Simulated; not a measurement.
All numbers below come from an electronic-structure code, DFT PBE, scalar-relativistic, plane waves, PAW, and for the lanthanide a 4f-in-core norm-conserving potential. Cutoff 690 eV, Γ-centred meshes of about 0.25 Å⁻¹ or finer for metals and 0.3 Å⁻¹ for insulators (2π included), Gaussian smearing. No spin polarisation. Cell and atoms relax within the symmetry of the start, first on a coarse mesh.

One candidate of a structure search for HoRh was built on the sites of a database cell of NiSe (P6_3/mmc), with a guessed size:

```xyz
4
Lattice="3.6606 0.0000 0.0000 -1.8303 3.1701 0.0000 0.0000 0.0000 5.3551" Properties=species:S:1:pos:R:3 pbc="T T T"
Ho    0.0000    2.1134    1.3388
Ho    1.8303    1.0567    4.0163
Rh    0.0000    0.0000    0.0000
Rh    0.0000    0.0000    2.6776
```

**Question.** What does it relax into?

**Answer.** It goes from P6_3/mmc at 15.5 Å³/atom to P6_3/mmc at 22.0 Å³/atom, and is of the nickel arsenide type. Conventional cell: a = 4.201 Å, c = 5.750 Å. Ho has 6 Rh at 2.82 Å, 6 Ho at 3.76 Å and 6 Ho at 4.20 Å; Rh has 6 Ho at 2.82 Å and 2 Rh at 2.87 Å.

```
Ho Rh
1.0
     4.20072    0.00000    0.00000
    -2.10036    3.63793    0.00000
     0.00000    0.00000    5.74980
Ho Rh
2 2
Direct
  0.33333 0.66667 0.25000
  0.66667 0.33333 0.75000
  0.00000 0.00000 0.00000
  0.00000 0.00000 0.50000
```

**Question.** How far does this end lie above the lowest HoRh cell of the search, and what is that cell?

**Answer.** It lies 109 meV/atom above the lowest cell, into which a cell as deposited in COD also relaxes. That cell is of the caesium chloride type. Space group Pm-3m (No. 221), cubic, a = 3.406 Å. Ho has 8 Rh at 2.95 Å and 6 Ho at 3.41 Å; Rh has 8 Ho at 2.95 Å and 6 Rh at 3.41 Å. Counting all near atoms (those within 1.25 times the shortest distance at each site; a plus sign parts nearer from farther groups), the guess's end has Ho 6, Rh 8 and the lowest cell has Ho 8+6, Rh 8+6. The lowest cell has 19.8 Å³/atom and no gap on its mesh; the guess's end has none either.

Trial moments fell under 0.15 μB along the way in P6_3/mmc; another start might hold them. The guess's end is held by its symmetry and can be a saddle point. Forms with larger cells weren't tried and may lie lower. Some candidate types were left out of the draw beforehand, so a known form may be missing.

The lanthanide is trivalent by construction, without f bands, f moments or other valences.

Wall-clock times, where recorded: PBE single point (4 atoms), 29 s; PBE cell relaxation (5 runs, 2 to 4 atoms), 33 s to 1.9 min each. They ran on one thread of Arm Neoverse V1. Launch command: `dft run input.yaml --threads 1 --pin off --max-ram 2816MiB --backend cpu --events-out ev --progress --plain --runs-dir out`. Each time covers all that its run computed. The hosts were shared, and the program was a development build.
